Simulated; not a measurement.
## Is this PtS structure a true minimum?

It was relaxed at this level from a Materials Project cell.

These are results of DFT PBE, scalar-relativistic, plane waves, PAW, not measurements. Settings: cutoff 420 eV, Γ-centred mesh 10×10×6 on the computed 4-atom cell, Gaussian smearing of 0.02 eV; no spin polarisation.

The cell below (4 atoms, space group P4_2/mmc (No. 131)) is relaxed within its symmetry.

```yaml
crystal:
  lattice:
    - [3.53158, 0.00000, 0.00000]
    - [0.00000, 3.53158, 0.00000]
    - [0.00000, 0.00000, 6.11225]
  atoms:
    - { symbol: Pt, position: [0.50000, 0.00000, 0.50000] }
    - { symbol: Pt, position: [0.00000, 0.50000, 0.00000] }
    - { symbol: S, position: [0.00000, 0.00000, 0.75000] }
    - { symbol: S, position: [0.00000, 0.00000, 0.25000] }
```

For the test a repeat of it with 8 atoms (edges 3.53, 3.53, 12.22 Å) was strained at random (σ = 1.5 % a component), the atoms were moved at random (σ = 0.10 Å), and all was relaxed again on a coarse 4×4×1 mesh (in the run’s order of axes) with 0.10 eV smearing, with no symmetry imposed.

These runs have no spin–orbit coupling, which can matter for Pt.

Question: Is the structure stable against such a distortion?

Answer: It returns, within 1 meV/atom of the unmoved cell on that mesh and with the same symmetry when read at 0.1 Å (Cccm at 0.01 Å, so small strains and shifts remain). So it is stable against the distortions that fit this cell and that this random move excites. Modes that don't fit the cell aren't tested.

Wall times, where recorded: PBE single point (8 atoms), 2.7 s; PBE cell relaxation (2 runs, 4 to 8 atoms), 34 to 48 s each. They ran on one thread of Arm Neoverse V2. Launch command: `dft run input.yaml --threads 1 --pin off --max-ram 2560MiB --backend cpu --events-out ev --progress --plain --runs-dir out`. Each time covers all that its run computed. The hosts were shared with other jobs. The program was a development build.
